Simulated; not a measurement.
# In2Se3 (P-1): notebook

Aim: see how the results for In2Se3 move with the level of theory and the settings. Levels: PBEsol, PBEsol+D3(BJ), PBEsol+D3(BJ)-ATM, PBEsol+D4. Tasks: relaxation of cell and atoms.

Program: an electronic-structure code. These are calculated values, not measurements. Logs are shortened: lines on timing, memory, paths and dates and some standing lists are left out, and cuts for length are marked.

### Step 1. The crystal as given

The typed cell holds 5 atoms: a = 3.975 Å, b = 3.976 Å, c = 9.864 Å, α = 89.81°, β = 89.90°, γ = 60.03°.

The cell comes from a database or a generator and needn't be the stable form of this composition.

### Step 2. Relaxation of cell and atoms, PBEsol

input.yaml reads:

```yaml
crystal:
  lattice:
    - [3.9754087609, 0.0, 0.0]
    - [1.986098734, 3.4440312671, 0.0]
    - [0.0164400351, 0.028333768, 9.864078364]
  atoms:
    - { symbol: In, position: [0.66684806, 0.66583123, 0.1896293] }
    - { symbol: In, position: [0.33315194, 0.33416877, 0.8103707] }
    - { symbol: Se, position: [0.6665612, 0.66881569, 0.67634528] }
    - { symbol: Se, position: [0.3334388, 0.33118431, 0.32365472] }
    - { symbol: Se, position: [0.0, 0.0, 0.0] }
hamiltonian:
  xc: pbesol
  pseudopotentials: { kind: paw }
kpoints:
  mp_grid: { grid: [8, 8, 3] }
scf:
  occupations: { method: fermi_dirac, width: 0.05 }
output:
  forces: true
  stress: true
  eigenvalues: true
relax:
  f_tol: 0.01
  max_steps: 40
  cell: { stress_tol: 0.05 }
```

Potentials or basis: built-in PAW.

Started as:

```sh
$ dft run input.yaml --threads 2 --pin off --max-ram 5632MiB --backend cpu --events-out ev --progress --plain --runs-dir out
```

Standard output:

```text
Warning: RAYON_NUM_THREADS=2 ignored (pool sized by the plan → 2); use --threads N
Engine: dft, x86_64-unknown-linux-gnu
Pseudopotentials: kind: paw
Pseudopotential: In, paw, valence charge 13, recommended cutoff 420 eV (normal), In.paw
Pseudopotential: Se, paw, valence charge 16, recommended cutoff 420 eV (normal), Se.paw
Functional definition: PBEsol
  exchange = pbesol_x
  correlation = pbesol_c
Crystal: 5 atoms, lattice volume = 135.053 Å³
Basis set: ecut = 420 eV, 2667 PW (Γ), exchange–correlation on 54×54×144 points (8 copies of the dense FFT grid, shifted against one another)
Bands: 45, of which v1, the nominal top of the filled ones, is band 37 counted from 1 (36 counted from 0)
Symmetry: 2 space group operations
Space group: P-1 (ITA 2), of the structure as read, at distance tolerance 5.1e-5 Å
k-points: 98 of 192
Non-local potential: In, projectors of the file, l = 0: 2, l = 1: 2, l = 2: 2, l = 3: 2
Non-local potential: Se, projectors of the file, l = 0: 2, l = 1: 2, l = 2: 3, l = 3: 1
PAW form: soft (Blöchl's): semilocal exchange-correlation on the pseudo side does not see the compensation charge
PAW frozen core: In, regenerated for the run's functional, and the local potential with it (the file was generated under x = pbe(κ = 0.804, μ = 0.2195149727645171), c = pbe(β = 0.06672455060314922))
PAW frozen core: Se, regenerated for the run's functional, and the local potential with it (the file was generated under x = pbe(κ = 0.804, μ = 0.2195149727645171), c = pbe(β = 0.06672455060314922))
PAW one-centre angular grid: In, 590 points (default); XC on 64 Gauss nodes
PAW one-centre angular grid: Se, 590 points (default); XC on 64 Gauss nodes
Initial density: superposition of atomic densities (neutral atoms: chi_scale 0, normalization atom), corrected by the library's trained network
Initial wavefunctions: pseudopotential atomic-orbital guess
Functional: x = pbesol(κ = 0.804, μ = 0.12345679012345678), c = pbesol(β = 0.046)
SCF iter   1: F=—  HF=-27325.802342 eV  |F-HF|=—  |Δ(HF+E_count)|=         —  Δρ=3.63e-3  dr2=2.28e-2  ethr=1.77e-3  ⟨swp⟩=6.3  Hψ=17180  notcnv=0  defer=31
preconditioner: auto → LDOS  [insulator: Δε(μ)=0.144 eV  Ē_g=13.820 eV  σ=0.050 eV  W_gap=0.51  n_scr=36 (ndim 8)  ℏωp=21.2 eV  f_vac=0.115  D(μ)=0.40/eV (n_scr^D=2)  ε∞_Penn≈3.4  β→1.0]
SCF iter   2: F=—  HF=-27325.800121 eV  |F-HF|=—  |Δ(HF+E_count)|=   2.22e-3  Δρ=2.82e-3  dr2=2.20e-2  ethr=3.08e-5  ⟨swp⟩=2.0  Hψ=9371  notcnv=0  defer=231
preconditioner: auto → Resta (q_TF=auto, 2.468 Å⁻¹)  ε∞=3.3  [insulator: Δε(μ)=0.196 eV  Ē_g=13.843 eV  σ=0.050 eV  W_gap=0.68  n_scr=36 (ndim 8)  ℏωp=21.2 eV  f_vac=0.112  D(μ)=0.28/eV (n_scr^D=0)  ε∞_Penn≈3.3  β→0.5]
[... 110 lines left out ...]
Harris-Foulkes:  -27325.809803 eV  (|F-HF|=0.00e0)
Internal energy: -27325.804668 eV  (E = F + TS)
E sigma→0 (E₀):  -27325.807235 eV
Entropy (-TS):   -0.005135 eV (-1.027 meV/atom)
Fermi energy:    7.866911 eV
--- Per-component energies (eV) ---
  E_band       = -1222.905955
  E_kinetic    = 843.259843
  E_local      = -10014.550420  (includes V_loc(G=0)·N_el)
  E_nonlocal   = -1039.149944
  E_hartree    = 4718.856707
  E_xc         = -735.774529
  E_vxc        = -492.753342  (∫ρ·V_xc dr)
  E_paw        = -13775.108135  (= ΣΔE_a)
  E_vpaw       = 42.576250  (= ΣTr[D̂ρ^β])
  E_aug_tail   = -0.001765  (compensation charges beyond the density's cutoff)
  E_ewald      = -7326.833582
  E_core_change = 3.497156  (= ΣΔE_core)
  E_smearing   = -0.005135  (= −TS)
  E_closure    = -0.000000  (closes the sum)
  Σ components = -27325.809803   (vs F -27325.809803, Δ=0.00e0)
--- Forces (eV/Å), atoms counted from 1 ---
  atom   1  In     0.00007707     0.00010124     0.00003765
  atom   2  In    -0.00007707    -0.00010124    -0.00003765
  atom   3  Se    -0.00009709    -0.00016130     0.00012349
  atom   4  Se     0.00009709     0.00016130    -0.00012349
  atom   5  Se     0.00000000     0.00000000     0.00000000
  max |Σ_I F_I| component: 0.00e0 eV/Å
--- Stress (GPa, compression-positive) ---
       -0.000738      -0.000112      -0.000290
       -0.000112      -0.000485      -0.000639
       -0.000290      -0.000639      -0.003635
  P = ⅓ Tr σ = -0.0016 GPa (-0.016 kbar)
--- Band table (eV; the first three rows and the last of 98) ---
  k-point 0: bands = ["-39.1500", "-39.1500", "-39.1395", "-39.1394", "-39.1343", "-38.9033", "-38.9033", "-38.9032", "-38.9032", "-38.8826", "-38.8826", "-38.8825", "-38.8824", "-38.8744", "-38.8743", "-6.2234", "-6.2233", "-6.2093", "-6.2092", "-6.1992", "-6.1981", "-6.1124", "-6.1124", "-6.1002", "-6.1001", "-5.5283", "-4.7423", "-4.4339", "2.4799", "4.0198", "7.1202", "7.1207", "7.3457", "7.3475", "7.6070", "7.6084", "7.6485", "8.6151", "10.7825", "10.8420", "12.7757", "12.7763", "13.3792", "13.9320", "13.9327"]
  k-point 1: bands = ["-39.1500", "-39.1500", "-39.1395", "-39.1394", "-39.1343", "-38.9033", "-38.9033", "-38.9032", "-38.9032", "-38.8826", "-38.8826", "-38.8825", "-38.8824", "-38.8744", "-38.8743", "-6.2235", "-6.2235", "-6.2091", "-6.2091", "-6.1995", "-6.1979", "-6.1124", "-6.1124", "-6.1002", "-6.1001", "-5.4749", "-4.9354", "-4.2793", "2.2402", "4.5865", "6.7013", "7.0943", "7.0952", "7.4225", "7.4237", "7.5556", "7.5566", "9.5630", "10.5375", "10.7770", "12.7050", "12.7053", "13.5250", "14.0877", "14.0877"]
  k-point 2: bands = ["-39.1500", "-39.1500", "-39.1395", "-39.1394", "-39.1342", "-38.9033", "-38.9032", "-38.9032", "-38.9032", "-38.8827", "-38.8826", "-38.8825", "-38.8824", "-38.8743", "-38.8743", "-6.3144", "-6.2841", "-6.2156", "-6.2023", "-6.1690", "-6.1674", "-6.1178", "-6.1089", "-6.1082", "-6.0961", "-5.4056", "-4.5892", "-4.2670", "2.5539", "3.9211", "6.1840", "6.3942", "6.7096", "6.8737", "7.3041", "7.5650", "7.7336", "9.6417", "10.7361", "11.6601", "12.3892", "13.0762", "13.2312", "14.2623", "14.4286"]
  k-point 97: bands = ["-39.1500", "-39.1497", "-39.1395", "-39.1395", "-39.1341", "-38.9032", "-38.9032", "-38.9029", "-38.9029", "-38.8827", "-38.8827", "-38.8826", "-38.8825", "-38.8742", "-38.8742", "-6.6476", "-6.5247", "-6.2043", "-6.1798", "-6.1718", "-6.1475", "-6.0993", "-6.0776", "-6.0527", "-6.0482", "-4.3535", "-3.6645", "-3.4031", "1.7326", "2.7131", "3.5057", "5.3856", "5.5175", "5.5574", "6.2892", "7.4275", "7.4733", "8.1674", "10.2421", "11.3384", "13.0358", "13.3780", "13.5462", "13.8794", "15.7658"]
--- Relaxed structure (8 steps of the walk, 7 accepted, 1 SCFs on fresh bases) ---
  F+E_penalty+E_count = -27325.80980289 eV   max|allowed force component| = 1.613e-4 eV/Å   (the final SCF, on the basis selected at the relaxed cell)
  cell:  # Å, volume = 128.1082 Å³
    - [3.948553700499488, 0.0008993355283360291, -0.0026802283708105166]
    - [1.9734611752468283, 3.420062990206506, -0.005382078884084644]
    - [0.009685006656486063, 0.016556880743532953, 9.487697142913497]
  atoms:
    - { symbol: In, position: [0.6666525610508058, 0.6663210633324256, 0.19448116620860584] }
    - { symbol: In, position: [0.33334743894919405, 0.3336789366675743, 0.805518833791394] }
    - { symbol: Se, position: [0.6666864829989075, 0.6672411673967006, 0.6642382669063573] }
    - { symbol: Se, position: [0.3333135170010926, 0.3327588326032993, 0.3357617330936425] }
    - { symbol: Se, position: [0.0, 0.0, 0.0] }
```

Run time: 3 min. Hardware: 2 threads of Intel Xeon Platinum 8259CL at 2.50GHz (Skylake/Cascade Lake), shared host; peak memory 0.8 GiB.

What came out:

| Quantity | Value |
| --- | --- |
| Free energy | -27325.8098 eV |
| Relaxed volume | 25.62 Å³/atom |
| Relaxed cell | a = 3.949 Å, b = 3.949 Å, c = 9.488 Å, α = 89.96°, β = 89.98°, γ = 60.00° |
| Space group after relaxing (to 0.05 Å) | P-3m1 (No. 164) |
| Energy gained by relaxing | 3.5 meV/atom |
| Ionic steps | 8 |
| Pressure after relaxing | 0.0 GPa |
| Band gap on the k mesh | none (metal or under the smearing width) |

The path:
```
step  energy change (eV)  largest force (eV/Å)  volume (Å³)
   1              0.0000                0.1271       135.05
   2             -0.0074                0.1501       129.62
   3             -0.0149                0.0060       130.71
   4             -0.0167                0.0143       130.00
   5             -0.0180                0.0489       128.76
   6             -0.0186                0.0114       128.04
   7             -0.0186                0.0003       128.11
   8             -0.0173                0.0002       128.11
```

Final structure:
```
In Se
1.0
     3.94855    0.00090   -0.00268
     1.97346    3.42006   -0.00538
     0.00969    0.01656    9.48770
In Se
2 3
Direct
  0.66665 0.66632 0.19448
  0.33335 0.33368 0.80552
  0.66669 0.66724 0.66424
  0.33331 0.33276 0.33576
  0.00000 0.00000 0.00000
```

Caveat: the plane-wave basis is chosen anew once the cell has moved, so the energies of steps on either side of that aren't comparable; the PAW data sets come from PBE, with cores solved anew for the run's functional, which leaves a small shift of forces and pressure.

### Step 3. Relaxation of cell and atoms, PBEsol+D3(BJ)

input.yaml: that of step 2 with these lines changed.

```diff
@@ -14,2 +14,3 @@
   pseudopotentials: { kind: paw }
+  dispersion: d3bj
 kpoints:
```

Potentials or basis: built-in PAW.

Started as:

```sh
$ dft run input.yaml --threads 2 --pin off --max-ram 5632MiB --backend cpu --events-out ev --progress --plain --runs-dir out
```

Standard output:

```text
Warning: RAYON_NUM_THREADS=2 ignored (pool sized by the plan → 2); use --threads N
[... 7 set-up lines as earlier in the session ...]
Crystal: 5 atoms, lattice volume = 135.053 Å³
Basis set: ecut = 420 eV, 2667 PW (Γ), exchange–correlation on 54×54×144 points (8 copies of the dense FFT grid, shifted against one another)
[... 136 lines left out ...]
  k-point 1: bands = ["-38.2396", "-38.2396", "-38.2318", "-38.2318", "-38.2274", "-37.9255", "-37.9255", "-37.9254", "-37.9254", "-37.9114", "-37.9113", "-37.9106", "-37.9105", "-37.9050", "-37.9049", "-5.2486", "-5.2486", "-5.2313", "-5.2312", "-5.2223", "-5.2190", "-5.1276", "-5.1275", "-5.1132", "-5.1132", "-4.6871", "-4.1680", "-3.3194", "2.9976", "5.5942", "7.5918", "8.0048", "8.0051", "8.3492", "8.3503", "8.6453", "8.6455", "10.7641", "11.7097", "11.9994", "13.6903", "13.6907", "14.6344", "15.2146", "15.2155"]
  k-point 2: bands = ["-38.2396", "-38.2396", "-38.2318", "-38.2318", "-38.2274", "-37.9255", "-37.9255", "-37.9254", "-37.9254", "-37.9114", "-37.9113", "-37.9106", "-37.9105", "-37.9049", "-37.9049", "-5.3540", "-5.3133", "-5.2395", "-5.2240", "-5.1882", "-5.1861", "-5.1338", "-5.1243", "-5.1231", "-5.1089", "-4.6553", "-3.5860", "-3.4830", "3.4589", "4.7157", "7.0381", "7.2991", "7.6078", "7.8275", "8.2916", "8.5836", "8.9691", "10.7673", "11.8722", "12.7756", "13.4235", "14.1094", "14.2419", "15.3028", "15.5038"]
  k-point 97: bands = ["-38.2396", "-38.2392", "-38.2319", "-38.2318", "-38.2272", "-37.9255", "-37.9254", "-37.9251", "-37.9250", "-37.9114", "-37.9113", "-37.9109", "-37.9105", "-37.9047", "-37.9047", "-5.7255", "-5.5753", "-5.2274", "-5.1988", "-5.1937", "-5.1668", "-5.1122", "-5.0877", "-5.0619", "-5.0567", "-3.5003", "-2.7173", "-2.4414", "2.5294", "3.6472", "4.3113", "6.1390", "6.3105", "6.4531", "7.1709", "8.4725", "8.5455", "9.2314", "11.2383", "12.3665", "13.9829", "14.2857", "14.6432", "15.1759", "16.9697"]
--- Relaxed structure (6 steps of the walk, 6 accepted, 1 SCFs on fresh bases) ---
  F+E_penalty+E_count = -27327.48916463 eV   max|allowed force component| = 2.594e-3 eV/Å   (the final SCF, on the basis selected at the relaxed cell)
  cell:  # Å, volume = 119.5715 Å³
    - [3.9078775823449274, 0.0008300406979411907, -0.0032060687965965976]
    - [1.9530795125785114, 3.3849268559654293, -0.0064181076958629004]
    - [0.00821154525589599, 0.014052941835521481, 9.040437383915142]
  atoms:
    - { symbol: In, position: [0.6666685636817176, 0.6666246204103168, 0.20125240259686514] }
    - { symbol: In, position: [0.3333314363182825, 0.333375379589683, 0.7987475974031346] }
    - { symbol: Se, position: [0.6666715887814707, 0.6667827743177336, 0.6494845355249467] }
    - { symbol: Se, position: [0.33332841121852913, 0.3332172256822664, 0.3505154644750532] }
    - { symbol: Se, position: [0.0, 0.0, 0.0] }
```

Run time: 2 min. Hardware: 2 threads of Intel Xeon Platinum 8259CL at 2.50GHz (Skylake/Cascade Lake), shared host; peak memory 0.78 GiB.

Results:

- Free energy: -27327.4892 eV
- Relaxed volume: 23.91 Å³/atom
- Relaxed cell: a = 3.908 Å, b = 3.908 Å, c = 9.040 Å, α = 89.99°, β = 89.99°, γ = 60.00°
- Space group after relaxing (to 0.05 Å): P-3m1 (No. 164)
- Energy gained by relaxing: 32.7 meV/atom
- Ionic steps: 7
- Pressure after relaxing: 0.0 GPa
- Band gap on the k mesh: none (metal or under the smearing width)

Forces on the atoms (eV/Å):
```
In   0.000  0.000  0.002
In   0.000  0.000 -0.002
Se   0.000  0.000  0.003
Se   0.000  0.000 -0.003
Se   0.000  0.000  0.000
```

The path:
```csv
step,energy change (eV),largest force (eV/Å),volume (Å³)
1,0.0000,0.1315,135.05
2,-0.1104,0.1235,119.38
3,-0.1587,0.0690,119.62
4,-0.1620,0.1321,118.98
5,-0.1662,0.0227,119.58
6,-0.1662,0.0030,119.57
7,-0.1637,0.0026,119.57
```

Final structure:
```yaml
crystal:
  lattice:
    - [3.90788, 0.00083, -0.00321]
    - [1.95308, 3.38493, -0.00642]
    - [0.00821, 0.01405, 9.04044]
  atoms:
    - { symbol: In, position: [0.66667, 0.66662, 0.20125] }
    - { symbol: In, position: [0.33333, 0.33338, 0.79875] }
    - { symbol: Se, position: [0.66667, 0.66678, 0.64948] }
    - { symbol: Se, position: [0.33333, 0.33322, 0.35052] }
    - { symbol: Se, position: [0.00000, 0.00000, 0.00000] }
```

Levels at points of the mesh, in eV from the Fermi level:
```csv
k point,band 35,band 36,band 37,band 38,band 39,band 40
"(0.00, 0.00, 0.00)",-0.34,-0.34,-0.26,0.63,2.87,3.07
"(0.00, -0.50, 0.00)",-1.46,-1.35,-0.93,-0.52,2.89,3.71
"(-0.50, 0.00, 0.00)",-1.46,-1.35,-0.93,-0.52,2.89,3.71
"(-0.50, -0.50, 0.00)",-1.46,-1.35,-0.93,-0.52,2.89,3.71
```

Caveat: the plane-wave basis is chosen anew once the cell has moved, so the energies of steps on either side of that aren't comparable; pairwise dispersion overbinds metals, which lowers pressure and volume; the PAW data sets come from PBE, with cores solved anew for the run's functional, which leaves a small shift of forces and pressure.

(Continued in part 2 of 2.)
